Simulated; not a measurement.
# A point defect in LiH

Method: DFT PBE, scalar-relativistic, plane waves, PAW. (420 eV cutoff, 2×2×2 k-mesh, shifted by half a step, Gaussian smearing of 0.01 eV, collinear spin in charge 0 alone)

Host crystal, relaxed:

```xyz
2
Lattice="0.0000 2.0036 2.0036 2.0036 0.0000 2.0036 2.0036 2.0036 0.0000" Properties=species:S:1:pos:R:3 pbc="T T T"
Li    0.0000    0.0000    0.0000
H     2.0036    2.0036    2.0036
```

Supercell of 32 atoms, rows in host cell vectors: 1 -3 1; -3 1 1; 1 1 -3. Atoms relax at the host's cell, keeping the symmetry that the supercell leaves at the site. The cell is small, so energies carry finite-size errors of tenths of an eV. The host's Kohn–Sham gap is 2.98 eV. Atoms are taken from and returned to the elements' standard states. Charged cells are corrected for image charges with the computed static dielectric tensor (mean 14.9) and aligned with the host's potential at far atoms (alignment terms reach 0.04 eV; the program doubts the alignment in some charges, where it is up to 0.01 eV). No band-filling term is added, and the Fermi level counts from the host's valence band top.

The defect is a foreign atom on a Li site at (0.000, 0.000, 0.000) of the host cell.

```tsv
charge	E_f at the valence band top (eV)	over the neutral state (eV)	moment (μB)	largest move (Å)	atoms near the site
+1	-0.33	-3.16	0.00	0.28	6 H at 1.73 Å
0	2.83	0.00	1.00	0.27	6 H at 1.74 Å
-1	6.39	3.56	0.00	0.26	6 H at 1.74 Å
```

Among the charges computed the stable one is +1 at the valence band top and stays so across the gap. In charge 0, -1 the extra carrier would gain by moving to a band edge of the host, so it isn't bound in the gap. In charge 0, -1 the cell has partly filled bands: a level of the defect may be part filled, the carrier may sit in the host's bands, or levels may cross between the k points, so transitions that involve it are doubtful.

Task: Which element is it? Judge by the nearest distance in charge 0 and covalent radii.
A. Be
B. Cs
C. B
D. Rb
E. C

Result: A. The nearest neighbour is H at 1.74 Å, and the summed covalent radii with H are 1.15 Å for B, 1.27 Å for Be, 1.07 Å for C, 2.75 Å for Cs, 2.51 Å for Rb, so Be fits best. Bonds can miss such sums by a tenth of an ångström or more.

Time and hardware: 7 of the runs behind this needed 1.2 to 9.9 s of wall time each (median 3.3 s), on 1 to 4 threads of Arm Neoverse V1 or Intel Xeon Platinum 8488C (Sapphire Rapids), where recorded. Among them: PBE single point, 1.2 s on 4 threads; PBE relaxation (3 runs), 2.1 to 9.9 s each on 4 threads. Launch command of the longest: `dft run input.yaml --threads 4 --pin off --max-ram 6144MiB --backend cpu --events-out ev --progress --plain --runs-dir out`. The times give a sense of scale, and aren't a controlled comparison. Some machines were shared with other jobs. The program was a development build.
